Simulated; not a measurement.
This input for SbAs was spoiled on purpose:

```yaml
crystal:
  lattice:
    - [2.060120719206, 1.189411251797, 3.4098492636]
    - [-2.060120719206, 1.189411251797, 3.4098492636]
    - [0.0, -2.378822503593, 3.4098492636]
  atoms:
    - { symbol: Sb, position: [0.5, 0.5, 0.5] }
    - { symbol: As, position: [0.0, 0.0, 0.0] }
basis:
  ecutwfc: 420
  ecutrho_ratio: 4
kpoints:
  mp_grid: { grid: [10, 10, 10] }
hamiltonian:
  xc: pbe
  hubbard: { sites: [{ species: Sb, l: p, u_eff: 40.0 }] }
scf:
  occupations: { method: gaussian, width: 0.05 }
  max_iter: 50
output:
  forces: true
  stress: true
```

Launched as:
```sh
dft run input.yaml --threads 2 --pin off --max-ram 2662MiB --backend cpu --events-out ev --progress --plain --runs-dir out
```

Q: What is wrong with it?

A: An enormous U. Against the sound input: hamiltonian.hubbard: {"sites": [{"species": "Sb", "l": "p", "u_eff": 40.0}]} (the cap on iterations is only a precaution).

What the program printed:

SCF trace (energy estimate counted from the last row; the run made several SCF loops, for ionic steps, more bands or searches for a lower state, numbered loop.iteration):
```tsv
iteration	ΔE (eV)	density residual (eV)
1.1	13.058	1.42e-1
1.2	12.766	5.20e-1
1.3	13.019	1.11e-1
1.4	12.882	2.00e-1
1.5	13.037	6.05e-2
1.6	13.082	6.16e-3
1.7	13.097	2.00e-3
1.8	13.108	2.95e-3
1.9	13.110	5.43e-5
1.10	13.110	2.48e-6
1.11	13.110	1.62e-8
…	…	…
2.6	-2.9e-04	5.42e-4
2.7	2.0e-06	1.98e-6
2.8	0.000	1.49e-7
2.9	0.000	1.21e-8
```

```
SCF 2 converged in 9 iterations: F = -11323.582141 eV  dr2 = 1.21e-8
The result is that of the SCF that stage 1 started: 13 eV lower in free energy than the state whose close was followed first; 11 iterations were spent on what was left
SCF converged after 9 iterations
Free energy (F): -11323.582141 eV
E sigma→0 (E₀):  -11323.581173 eV
Entropy (-TS):   -0.001936 eV (-0.968 meV/atom)
Fermi energy:    9.553744 eV
--- Forces (eV/Å), atoms counted from 1 ---
  atom   1  Sb     0.00000000     0.00000000     0.00000000
  atom   2  As     0.00000000     0.00000000     0.00000000
--- Stress (GPa, compression-positive) ---
       41.598489       0.000000       0.000000
        0.000000      41.598489       0.000000
        0.000000       0.000000      43.620178
  P = ⅓ Tr σ = 42.2724 GPa (422.724 kbar)
```

The run converged all the same; its pressure of 42 GPa shows the fault against the sound run's. It ran for 16 s on 2 threads of Arm Neoverse V2, with other jobs on the host, peak memory 0.45 GiB. The run before the change (PBE, 420 eV, 10×10×10 mesh) gave:

```tsv
run	P (GPa)	gap on the mesh (eV)	cell moment (μB)	largest force component (eV/Å)
sound	0.0	metal	–	0.000
spoiled	42.3	metal	–	0.000
```

The chain of runs began from a cell as deposited in COD, expanded in volume. The relaxation kept the space group but changed the cell's proportions, one axis by 5 % at equal volume, so the results may not describe the measured structure. At a tolerance of 0.15 Å the relaxed cell reads as Fm-3m. The database's entry of this formula in the relaxed cell's space group, R-3m, has axes of 4.026 × 4.026 × 10.837 Å and 25.35 Å³/atom (1991), the relaxed one 4.120 × 4.120 × 10.230 Å and 25.07.
